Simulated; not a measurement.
Debugging Wannier functions of the valence bands of MgO, space group Fm-3m (the Python package of the program (0.2.0)).

Run as a notebook:

```python
from pathlib import Path

import dft
import tomllib
```

```python
cell = (
    dft.Lattice.from_parameters(2.9818693, 2.9818693, 7.30405826, alpha=90, beta=90, gamma=120)
    .space_group(160)
    .atom("Mg", (0.0, 0.0, 0.0))
    .atom("O", (2 / 3, 1 / 3, 0.22483333))
    .primitive()
)
```

```python
[site.symbol for site in cell.resolved().sites]
```

    ['Mg', 'O']

```python
calc = (
    cell.calculation()
    .functional("pbe")
    .basis(34 * dft.Ry)
    .kpoints(8)
    .scf(tolerance=1e-07, max_iterations=60)
    .occupations("fixed")
    .wannier(mesh=(5, 5, 5), projections=[dft.TrialShell("O", "p")], minimise=True)
)
result = calc.run(threads=1, backend="cpu", runs_dir="w90")
spreads = tomllib.loads(Path(result.output_folder, "results", "wannier.spreads.toml").read_text())
print("converged:", spreads["converged"], "in", spreads["n_iter"], "steps; least projectability", round(spreads["least_projectability"], 3))
print("invariant, diagonal, off-diagonal spread (A^2):", *(round(spreads[k], 4) for k in ("omega_i_ang2", "omega_d_ang2", "omega_od_ang2")))
for function in spreads["wannier"]:
    print("centre", [round(v, 3) for v in function["r"]], "spread", round(function["spread"], 4))
```

    Traceback (most recent call last):
      File "<cell 4>", line 10, in <module>
        result = calc.run(threads=1, backend="cpu", runs_dir="w90")
      ...
    dft.NonConvergedError: refused after 12 iterations: one_centre_occupation = 3.28e0 (threshold 2.00e0); read on the Mg atom at site 0 (counted from 0), in its partial waves of l = 2. The loop had accepted its state. The figure is how many electrons the atom's PAW partial-wave expansion lays in one spin orbital inside its sphere. Of a state that the partial waves describe, at an atom whose sphere does not reach far into another's, it is at most what a level can hold: about one, and more with the corrected tetrahedra; the threshold leaves room over one. Most likely the run has filled a ghost state, a level that the dataset's projectors bind and the atom lacks (a dataset that is sound under one functional can have one under another), or spheres, of atoms or of an atom and its images, overlap so deeply that the expansion counts electrons twice. The SCF's residuals do not see that, and the energy, the forces and the levels can be wrong by many eV: no result is given. To try: another dataset for the element (`hamiltonian.pseudopotentials`: `source: dft` if the run read another table, another `kind`, or another file under `paw`); where atoms stand so close that spheres overlap [...]

What is wrong, and how is it mended?

The fault: Cartesian positions are read as fractions. The change:

```diff
--- before
+++ after
@@
 cell = (
-    dft.Lattice.from_parameters(2.9818693, 2.9818693, 7.30405826, alpha=90, beta=90, gamma=120)
-    .space_group(160)
+    dft.Lattice.fcc(4.217)
+    .space_group(225)
     .atom("Mg", (0.0, 0.0, 0.0))
-    .atom("O", (2 / 3, 1 / 3, 0.22483333))
+    .atom("O", (0.5, 0.0, 0.0))
     .primitive()
```

The cells in order, each with its output:

(earlier cells as before)

```python
cell = (
    dft.Lattice.fcc(4.217)
    .space_group(225)
    .atom("Mg", (0.0, 0.0, 0.0))
    .atom("O", (0.5, 0.0, 0.0))
    .primitive()
)
```

```python
[site.symbol for site in cell.resolved().sites]
```

    ['Mg', 'O']

```python
calc = (
    cell.calculation()
    .functional("pbe")
    .basis(34 * dft.Ry)
    .kpoints(8)
    .scf(tolerance=1e-07, max_iterations=60)
    .occupations("fixed")
    .wannier(mesh=(5, 5, 5), projections=[dft.TrialShell("O", "p")], minimise=True)
)
result = calc.run(threads=1, backend="cpu", runs_dir="w90")
spreads = tomllib.loads(Path(result.output_folder, "results", "wannier.spreads.toml").read_text())
print("converged:", spreads["converged"], "in", spreads["n_iter"], "steps; least projectability", round(spreads["least_projectability"], 3))
print("invariant, diagonal, off-diagonal spread (A^2):", *(round(spreads[k], 4) for k in ("omega_i_ang2", "omega_d_ang2", "omega_od_ang2")))
for function in spreads["wannier"]:
    print("centre", [round(v, 3) for v in function["r"]], "spread", round(function["spread"], 4))
```

    converged: True in 28 steps; least projectability 0.896
    invariant, diagonal, off-diagonal spread (A^2): 2.5825 0.0 0.0193
    centre [2.109, 2.109, 2.108] spread 0.8673
    centre [2.109, 2.108, 2.109] spread 0.8673
    centre [2.108, 2.109, 2.109] spread 0.8673

Of the deposited cell: the entry's cell lengths or inner coordinates differ somewhat from later room-temperature determinations. The starting cell is as deposited in a crystallographic database; the results hold for this polymorph, which needn't be the stable one. Wall time of the script: 1.6 s on 1 thread of Arm Neoverse V1, with other jobs on the host, peak memory 0.3 GiB.

(Lines on the test bed's own set-up are left out of the output.)
